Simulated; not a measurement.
CaMg2N2 (space group P-3m1) relaxed with several functionals (plane waves to 420 eV, scalar-relativistic PAW, no spin-orbit coupling, symmetry kept). The database cell has 13.13 Å³/atom; its temperature or method isn't stated, so the comparison with it is no error of the functional. No moments.

```csv
functional,conventional cell,V (Å³/atom),against the database cell (%),gap on mesh (eV),largest moment (μB)
PBE,"a = 3.555 Å, b = 3.555 Å, c = 6.117 Å, α = 90.00°, β = 90.00°, γ = 120.00°",13.39,2.0,2.02,0.00
PBEsol,"a = 3.526 Å, b = 3.526 Å, c = 6.039 Å, α = 90.00°, β = 90.00°, γ = 120.00°",13.00,-0.9,2.13,0.00
PBE+D3(BJ),"a = 3.516 Å, b = 3.516 Å, c = 6.018 Å, α = 90.00°, β = 90.00°, γ = 120.00°",12.89,-1.8,2.25,0.00
```

Timing: 3 of the runs behind this (inputs of 5 atoms) needed 24 to 51 s of wall time each, on one thread of Intel Xeon 6975P-C (Granite Rapids), where recorded. Some hosts were shared with other jobs. The program was a development build.
